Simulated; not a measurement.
**What moves the field gradients of Rb₂WS₄?**

Cell of run 1: an entry of the Crystallography Open Database (COD).

Space group Pnma (No. 62); a = 9.6254, b = 7.0218, c = 12.3761 Å.

| site | Wyckoff | site symmetry | x | y | z |
| --- | --- | --- | --- | --- | --- |
| Rb1 | 4c | .m. | 0.4606 | 0.2500 | 0.1675 |
| Rb5 | 4c | .m. | 0.6591 | 0.2500 | 0.6093 |
| W | 4c | .m. | 0.2472 | 0.2500 | 0.5723 |
| S13 | 4c | .m. | 0.2873 | 0.2500 | 0.3996 |
| S17 | 8d | 1 | 0.3437 | 0.9980 | 0.6441 |
| S25 | 4c | .m. | 0.0225 | 0.2500 | 0.6070 |

One atom of each set is listed.

Relaxed positions (PBE, cell held):

Rb1 (0.4593, 0.2500, 0.1656)
Rb5 (0.6592, 0.2500, 0.6083)
W (0.2480, 0.2500, 0.5733)
S13 (0.2877, 0.2500, 0.3983)
S17 (0.3448, 0.9967, 0.6451)
S25 (0.0225, 0.2500, 0.6078)

All runs are DFT with the program (plane waves and PAW, scalar-relativistic unless spin–orbit coupling is named, Γ-centred meshes, Fermi–Dirac smearing where given) in this cell.

Run 1: PBE, atoms as given; 420 eV, 3×4×3 k-points, smearing 0.02 eV.
Run 2: PBE, atoms relaxed; 420 eV, 3×4×3 k-points, smearing 0.02 eV.
Run 3: r2SCAN, at the relaxed atoms; 500 eV, 3×4×3 k-points, smearing 0.02 eV.

```json
{"run": "1", "W V_zz (η)": "3.59 (0.39)", "S13 V_zz (η)": "0.30 (0.28)", "S17 V_zz (η)": "-0.22 (0.55)", "S25 V_zz (η)": "0.78 (0.08)"}
{"run": "2", "W V_zz (η)": "2.68 (0.39)", "S13 V_zz (η)": "0.89 (0.21)", "S17 V_zz (η)": "0.28 (0.89)", "S25 V_zz (η)": "0.90 (0.15)"}
{"run": "3", "W V_zz (η)": "?", "S13 V_zz (η)": "?", "S17 V_zz (η)": "?", "S25 V_zz (η)": "?"}
```

V_zz in 10²¹ V/m²; 4 of the 6 sets of like atoms are followed.

**Question.** Estimate the row of run 3.

**Answer.** W: 2.76 (0.46); S13: 1.20 (0.14); S17: 0.56 (0.65); S25: 1.24 (0.05). It lies nearest to run 2, from whose tensors on these sites it differs by 0.37 at most (largest principal value of the difference, on S17). Taken one at a time, the positions of the atoms (as given or relaxed) move the tensors on these sites by up to 1.46 (largest principal value of the change, on W), the functional (r2SCAN with its higher cutoff) by 0.37 (S17). On some sites the largest principal value moves to another axis from run to run, and the sign of V_zz can flip with it. On W, S13 and S25 V_xx and V_yy change places between runs (or their axes turn by over 50°), so η hides a larger change.

Without spin–orbit coupling the gradients at and beside W can be off by some per cent, at some sites by more. In runs 1, 3 the atoms aren't at the calculated equilibrium (largest force 0.70, 0.32 eV/Å).

Run times: 3 timed runs behind this (inputs of 28 atoms) needed 2 to 4 min of wall time each, on one thread of Intel Xeon Platinum 8259CL (Skylake/Cascade Lake). Launch command: `dft run input.yaml --threads 1 --pin off --max-ram 3072MiB --backend cpu --events-out ev --progress --plain --runs-dir out`. The hosts were shared with other jobs. The program was a development build.
